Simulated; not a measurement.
A run of the program is set up as follows.

Contents of input.yaml:

```yaml
crystal:
  lattice:
    - [1.7476266831, 1.0089927359, 9.2316645878]
    - [-1.7476266831, 1.0089927359, 9.2316645878]
    - [0.0, -2.0179854718, 9.2316645878]
  atoms:
    - { symbol: Sc, position: [0.12136749, 0.12136749, 0.12136749] }
    - { symbol: Sc, position: [0.87863251, 0.87863251, 0.87863251] }
    - { symbol: Cl, position: [0.60369742, 0.60369742, 0.60369742] }
    - { symbol: Cl, position: [0.39630258, 0.39630258, 0.39630258] }
    - { symbol: H, position: [0.19363844, 0.19363844, 0.19363844] }
    - { symbol: H, position: [0.80636156, 0.80636156, 0.80636156] }
hamiltonian:
  xc: pbe
  pseudopotentials: { kind: paw }
kpoints:
  mp_grid: { grid: [9, 9, 9] }
scf:
  occupations: { method: fermi_dirac, width: 0.05 }
output:
  forces: true
  stress: true
  eigenvalues: true
```

Potentials or basis: built-in PAW.

Run with:

```bash
$ dft run input.yaml --threads 2 --pin off --max-ram 5120MiB --backend cpu --events-out ev --progress --plain --runs-dir out
```

(1) What does it give for the largest force?

(2) Predict the pressure.

Results:

(1) 0.072 eV/Å.

(2) 0.5 GPa.

Cost: the PBE single point behind this (6 atoms in its input) took 6.1 s (wall time) on 2 threads of Arm Neoverse V1, with a peak memory of 0.46 GiB. The host was shared, and the program was a development build.
